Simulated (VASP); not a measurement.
# BaH2 (Pnma) in VASP: single point with PBE

Aim: the single point of BaH2 with PBE.

Everything below comes from runs of VASP 6.6.1. Logs are shortened: lines on timing, memory, paths and dates and some standing lists are left out, and cuts for length are marked.

### 1 The structure

The structure is orthorhombic, space group Pnma (No. 62). Conventional cell: a = 6.843 Å, b = 4.178 Å, c = 7.891 Å, α = 90.00°, β = 90.00°, γ = 90.00°. Ba (site symmetry m) is surrounded by 7 H at 2.61 to 2.92 Å. Around H (site symmetry m) lie 5 Ba at 2.81 to 3.02 Å and 5 H at 3.10 to 3.19 Å. H (site symmetry m) is surrounded by 4 Ba at 2.61 to 2.65 Å.

The cell comes from a database or a generator and needn't be the stable form of this composition.

### 2 Single point, PBE

Input file INCAR:

```
  ALGO = Fast
  EDIFF = 1E-6
  ENCUT = 520
  GGA = PE
  ISIF = 2
  ISMEAR = 0
  LASPH = True
  LCHARG = True
  LELF = True
  LREAL = False
  LVHAR = True
  LWAVE = False
  NBANDS = 36
  NELM = 100
  PREC = Accurate
  SIGMA = 0.1
```

Input file KPOINTS:

```
k-points
0
Gamma
  4 4 2
```

Input file POSCAR:

```
BaH2
1.0
    6.8427982300      0.0000000000      0.0000000000
    0.0000000000      4.1782927500      0.0000000000
    0.0000000000      0.0000000000      7.8907575600
Ba H
4 8
Direct
    0.7605195600      0.2500000000      0.3871137200
    0.2394804100      0.7500000000      0.6128863100
    0.2605195900      0.2500000000      0.1128862900
    0.7394804400      0.7500000000      0.8871136900
    0.5281611100      0.2500000000      0.6808227900
    0.4718389200      0.7500000000      0.3191772100
    0.0281610900      0.2500000000      0.8191772100
    0.9718388900      0.7500000000      0.1808227700
    0.3549160400      0.7500000000      0.9284305000
    0.6450839600      0.2500000000      0.0715695300
    0.8549160400      0.7500000000      0.5715695000
    0.1450839500      0.2500000000      0.4284304700
```

Potentials or basis: VASP PAW PBE potentials, release 64 (Ba_sv, H).

Started as:

```bash
$ cat potpaw_PBE.64/Ba_sv/POTCAR potpaw_PBE.64/H/POTCAR > POTCAR
$ mpirun -np 1 vasp_std > vasp.out
```

OUTCAR:

```text
EDIFF = 1E-6
   ENCUT = 520
   GGA = PE
   ISIF = 2
   ISMEAR = 0
   LASPH = True
   LREAL = False
   NELM = 100
   PREC = Accurate

 ion  position               nearest neighbor table
   1  0.761  0.250  0.387-  10 2.61  11 2.63  11 2.63  12 2.65   5 2.81   3 4.05   3 4.05   2 4.28
                             2 4.28   4 4.47   4 4.47   4 4.47   4 4.47   2 4.50   2 4.50
   2  0.239  0.750  0.613-   9 2.61  12 2.63  12 2.63  11 2.65   6 2.81   4 4.05   4 4.05   1 4.28
                             1 4.28   3 4.47   3 4.47   3 4.47   3 4.47   1 4.50   1 4.50
   3  0.261  0.250  0.113-  12 2.61   9 2.63   9 2.63  10 2.65   7 2.81   1 4.05   1 4.05   4 4.28
                             4 4.28   2 4.47   2 4.47   2 4.47   2 4.47   4 4.50   4 4.50
   4  0.739  0.750  0.887-  11 2.61  10 2.63  10 2.63   9 2.65   8 2.81   2 4.05   2 4.05   3 4.28
                             3 4.28   1 4.47   1 4.47   1 4.47   1 4.47   3 4.50   3 4.50
   5  0.528  0.250  0.681-   1 2.81
   6  0.472  0.750  0.319-   2 2.81
   7  0.028  0.250  0.819-   3 2.81
   8  0.972  0.750  0.181-   4 2.81
   9  0.355  0.750  0.928-   2 2.61   3 2.63   3 2.63   4 2.65
  10  0.645  0.250  0.072-   1 2.61   4 2.63   4 2.63   3 2.65
  11  0.855  0.750  0.572-   4 2.61   1 2.63   1 2.63   2 2.65
  12  0.145  0.250  0.428-   3 2.61   2 2.63   2 2.63   1 2.65

  LATTYP: Found a simple orthorhombic cell.
 ALAT       =     4.1782927500
 B/A-ratio  =     1.6377019609
 C/A-ratio  =     1.8885123739

  Lattice vectors:

 A1 = (   0.0000000000,  -4.1782927500,   0.0000000000)
 A2 = (   6.8427982300,   0.0000000000,   0.0000000000)
 A3 = (   0.0000000000,   0.0000000000,   7.8907575600)

Analysis of symmetry for initial positions (statically):
=====================================================================
 Subroutine PRICEL returns:
 Original cell was already a primitive cell.

 Routine SETGRP: Setting up the symmetry group for a
 simple orthorhombic supercell.

 Subroutine GETGRP returns: Found  8 space group operations
 (whereof  2 operations were pure point group operations)
 out of a pool of  8 trial point group operations.

The static configuration has the point symmetry S_2 .
 The point group associated with its full space group is D_2h.

Analysis of symmetry for dynamics (positions and initial velocities):
=====================================================================
 Subroutine PRICEL returns:
 Original cell was already a primitive cell.

 Routine SETGRP: Setting up the symmetry group for a
 simple orthorhombic supercell.

 Subroutine GETGRP returns: Found  8 space group operations
 (whereof  2 operations were pure point group operations)
 out of a pool of  8 trial point group operations.

The dynamic configuration has the point symmetry S_2 .
 The point group associated with its full space group is D_2h.

 Subroutine INISYM returns: Found  8 space group operations
 (whereof  2 operations are pure point group operations),
 and found     1 'primitive' translations

----------------------------------------------------------------------------------------

                                     Primitive cell

  volume of cell :     225.6063

  direct lattice vectors                    reciprocal lattice vectors
     6.842798230  0.000000000  0.000000000     0.146139045  0.000000000  0.000000000
     0.000000000  4.178292750  0.000000000     0.000000000  0.239332201  0.000000000
     0.000000000  0.000000000  7.890757560     0.000000000  0.000000000  0.126730544

  length of vectors
     6.842798230  4.178292750  7.890757560     0.146139045  0.239332201  0.126730544

  position of ions in fractional coordinates (direct lattice)
     0.760519560  0.250000000  0.387113720
     0.239480410  0.750000000  0.612886310
     0.260519590  0.250000000  0.112886290
     0.739480440  0.750000000  0.887113690
     0.528161110  0.250000000  0.680822790
     0.471838920  0.750000000  0.319177210
     0.028161090  0.250000000  0.819177210
     0.971838890  0.750000000  0.180822770
     0.354916040  0.750000000  0.928430500
     0.645083960  0.250000000  0.071569530
     0.854916040  0.750000000  0.571569500
     0.145083950  0.250000000  0.428430470

  ion indices of the primitive-cell ions
   primitive index   ion index
                 1           1
                 2           2
                 3           3
                 4           4
                 5           5
                 6           6
                 7           7
                 8           8
                 9           9
                10          10
                11          11
                12          12

----------------------------------------------------------------------------------------

 KPOINTS: k-points

Automatic generation of k-mesh.
 Grid dimensions read from file:
 generate k-points for:    4    4    2

 Generating k-lattice:

  Cartesian coordinates                     Fractional coordinates (reciprocal lattice)
     0.036534761  0.000000000  0.000000000     0.250000000  0.000000000  0.000000000
     0.000000000  0.059833050  0.000000000     0.000000000  0.250000000  0.000000000
     0.000000000  0.000000000  0.063365272     0.000000000  0.000000000  0.500000000

  Length of vectors
     0.036534761  0.059833050  0.063365272

  Shift w.r.t. Gamma in fractional coordinates (k-lattice)
     0.000000000  0.000000000  0.000000000

 Subroutine IBZKPT returns following result:
 ===========================================

 Found     18 irreducible k-points:

 Following reciprocal coordinates:
            Coordinates               Weight
  0.000000  0.000000  0.000000      1.000000
  0.250000  0.000000  0.000000      2.000000
  0.500000  0.000000  0.000000      1.000000
  0.000000  0.250000  0.000000      2.000000
  0.250000  0.250000  0.000000      4.000000
  0.500000  0.250000  0.000000      2.000000
[... 10 lines left out ...]
  0.250000  0.500000  0.500000      2.000000
  0.500000  0.500000  0.500000      1.000000
   k-points           NKPTS =     18   k-points in BZ     NKDIM =     18   number of bands    NBANDS=     36
   number of dos      NEDOS =    301   number of ions     NIONS =     12
   total plane-waves  NPLWV = 103680
   dimension x,y,z NGX =    54 NGY =   32 NGZ =   60
   dimension x,y,z NGXF=   108 NGYF=   64 NGZF=  120
   ions per type =               4   8
   NGX,Y,Z   is equivalent  to a cutoff of  13.12, 12.73, 12.64 a.u.
   NGXF,Y,Z  is equivalent  to a cutoff of  26.24, 25.46, 25.28 a.u.
 SYSTEM =  unknown system
   PREC   = accura    normal or accurate (medium, high low for compatibility)
   ISTART =      0    job   : 0-new  1-cont  2-samecut
   ICHARG =      2    charge: 1-file 2-atom 10-const
   ISPIN  =      1    spin polarized calculation?
   LNONCOLLINEAR =      F non collinear calculations
   LSORBIT =      F    spin-orbit coupling
   LASPH  =      T    aspherical Exc in radial PAW
   ENCUT  =  520.0 eV  38.22 Ry    6.18 a.u.  12.72  7.77 14.67*2*pi/ulx,y,z
   NELM   =    100;   NELMIN=  2; NELMDL= -5     # of ELM steps
   EDIFF  = 0.1E-05   stopping-criterion for ELM
   LREAL  =      F    real-space projection
   EDIFFG = 0.1E-04   stopping-criterion for IOM
   NSW    =      0    number of steps for IOM
   IBRION =     -1    ionic relax: 0-MD 1-quasi-New 2-CG
   NFREE  =      0    steps in history (QN), initial steepest desc. (CG)
   ISIF   =      2    stress and relaxation
   ISYM   =      2    0-nonsym 1-usesym 2-fastsym
   POTIM  = 0.5000    time-step for ionic-motion
   TEBEG  =    0.0;   TEEND  =   0.0 temperature during run
   PSTRESS=    0.0 pullay stress
   NELECT =      48.0000    total number of electrons
   NUPDOWN=      -1.0000    fix difference up-down
   EMIN   =  10.00;   EMAX   =-10.00  energy-range for DOS
   EFERMI =   0.00;   METHOD = LEGACY
   ISMEAR =     0;   SIGMA  =   0.10  broadening in eV -4-tet -1-fermi 0-gaus
   EFERMI_NEDOS =   21; number of points for ismear=-14 and -15
   IALGO  =     68    algorithm
   IMIX   =      4    mixing-type and parameters
     AMIX     =   0.40;   BMIX     =  1.00
     AMIX_MAG =   1.60;   BMIX_MAG =  1.00
  volume/ion in A,a.u.               =      18.80       126.87
  Fermi-wavevector in a.u.,A,eV,Ry     =   0.977323  1.846873 12.995746  0.955160
  Thomas-Fermi vector in A             =   2.108011
   LORBIT       =      0    0 simple, 1 ext, 2 COOP (PROOUT), +10 PAW based schemes
   GGA     = PE    functional components
   LHFCALC =     F    Hartree Fock is set to
   AEXX    =    0.0000 exact exchange contribution
   IVDW    =     0    specifies the selected vdW correction
   LEPSILON=     F    determine dielectric tensor
   LRPA    =     F    only Hartree local field effects (RPA)
 non-spin polarized calculation
 RMM-DIIS sequential band-by-band and
 Gauss-broadening in eV      SIGMA  =   0.10
  energy-cutoff  :      520.00
  volume of cell :      225.61
 maximum number of plane-waves:      6104
 NGX is ok and might be reduce to    54
   NGX = 25   NGY = 15   NGZ = 29

 number of electron      48.0000001 magnetization

 Free energy of the ion-electron system (eV)
  ---------------------------------------------------
  ext. energy  EPLUGINS =         0.00000000
  ---------------------------------------------------
  free energy    TOTEN  =       -40.59170784 eV

  energy without entropy =      -40.59170784  energy(sigma->0) =      -40.59170784

 E-fermi :   0.3051     XC(G=0):  -8.2766

 val. band max:       -0.1569123839   @ k =   0.2500   0.0000   0.0000
 cond. band min:       2.8537767583   @ k =   0.5000   0.2500   0.0000
 fundamental gap:      3.0106891421
 Fermi energy:         0.3051054921

 k-point     1 :       0.0000    0.0000    0.0000
  band No.  band energies     occupation
      1     -26.2560      2.00000
      2     -26.1858      2.00000
      3     -26.1773      2.00000
      4     -26.1687      2.00000
      5     -11.9603      2.00000
      6     -11.7495      2.00000
[... 28 lines left out ...]
     35       5.7733      0.00000
     36       5.8411      0.00000
[... 632 lines left out ...]
      6     -11.8514      2.00000
[... 28 lines left out ...]
     35       6.0166      0.00000
     36       6.0168      0.00000

------------------------ aborting loop because EDIFF is reached ----------------------------------------

  FORCE on cell =-STRESS in cart. coord.  units (eV):
  Direction    XX          YY          ZZ          XY          YZ          ZX
  --------------------------------------------------------------------------------------
  -------------------------------------------------------------------------------------
  Total        0.0289081     -0.2019663     -0.0745638      0.0000000      0.0000000      0.0000000
  in kB        0.2052955     -1.4342943     -0.5295258      0.0000000      0.0000000      0.0000000
  external PRESSURE =      -0.5861749 kB  Pullay stress =       0.0000000 kB

 VOLUME and BASIS-vectors are now :
 -----------------------------------------------------------------------------
  energy-cutoff  :      520.00
  volume of cell :      225.61
      direct lattice vectors                 reciprocal lattice vectors
     6.842798230  0.000000000  0.000000000     0.146139045  0.000000000  0.000000000
     0.000000000  4.178292750  0.000000000     0.000000000  0.239332201  0.000000000
     0.000000000  0.000000000  7.890757560     0.000000000  0.000000000  0.126730544

 POSITION                                       TOTAL-FORCE (eV/Angst)
 -----------------------------------------------------------------------------------
      5.20408      1.04457      3.05462         0.007677      0.000000      0.022206
      1.63872      3.13372      4.83614        -0.007677      0.000000     -0.022206
      1.78268      1.04457      0.89076         0.007677      0.000000     -0.022206
      5.06012      3.13372      7.00000        -0.007677      0.000000      0.022206
      3.61410      1.04457      5.37221         0.004506      0.000000     -0.011743
      3.22870      3.13372      2.51855        -0.004506      0.000000      0.011743
      0.19270      1.04457      6.46393         0.004506      0.000000      0.011743
      6.65010      3.13372      1.42683        -0.004506      0.000000     -0.011743
      2.42862      3.13372      7.32602         0.001559      0.000000      0.008758
      4.41418      1.04457      0.56474        -0.001559      0.000000     -0.008758
      5.85002      3.13372      4.51012         0.001559      0.000000     -0.008758
      0.99278      1.04457      3.38064        -0.001559      0.000000      0.008758
 -----------------------------------------------------------------------------------
    total drift:                                0.000248     -0.000001     -0.000238

  FREE ENERGIE OF THE ION-ELECTRON SYSTEM (eV)
  ---------------------------------------------------
  free  energy   TOTEN  =       -40.5917078363 eV

  energy  without entropy=      -40.5917078363  energy(sigma->0) =      -40.59170784
```

It took 2.6 min on 1 thread of Intel Xeon 6975P-C (Granite Rapids), shared host; peak memory 0.37 GiB.

What came out:

```yaml
Free_energy: -40.5917 eV
Pressure: -0.1 GPa
Largest_force: 0.023 eV/Å
Band_gap_on_the_k_mesh: 3.01 eV, indirect (least direct gap 3.47 eV)
```

Forces on the atoms (eV/Å):
```
Ba   0.008  0.000  0.022
Ba  -0.008  0.000 -0.022
Ba   0.008  0.000 -0.022
Ba  -0.008  0.000  0.022
H    0.005  0.000 -0.012
H   -0.005  0.000  0.012
H    0.005  0.000  0.012
H   -0.005  0.000 -0.012
H    0.002  0.000  0.009
H   -0.002  0.000 -0.009
H    0.002  0.000 -0.009
H   -0.002  0.000  0.009
```

Stress tensor (GPa, compression positive):
```
 0.02  0.00  0.00
 0.00 -0.14  0.00
 0.00  0.00 -0.05
```

Levels at points of the mesh, in eV from the valence-band top:
```tsv
k point	band 22	band 23	band 24	band 25	band 26	band 27
(0.00, 0.00, 0.00)	-0.58	-0.24	0.00	3.57	3.94	4.11
(0.50, 0.00, 0.00)	-0.55	-0.08	-0.08	3.39	3.39	3.88
(0.00, 0.50, 0.00)	-0.84	-0.83	-0.83	3.41	3.41	3.69
(0.50, 0.50, 0.00)	-0.72	-0.72	-0.72	3.24	3.24	3.24
(0.00, 0.00, 0.50)	-0.48	-0.28	-0.28	3.40	3.40	3.78
(0.50, 0.00, 0.50)	-0.63	-0.31	-0.31	3.40	3.40	3.48
(0.00, 0.50, 0.50)	-1.10	-0.52	-0.52	3.58	3.58	4.33
(0.50, 0.50, 0.50)	-0.62	-0.62	-0.62	3.50	3.50	3.50
```

Caveat: spin-orbit coupling is left out, which moves the levels of the heavy elements. A k mesh can miss the band edges.
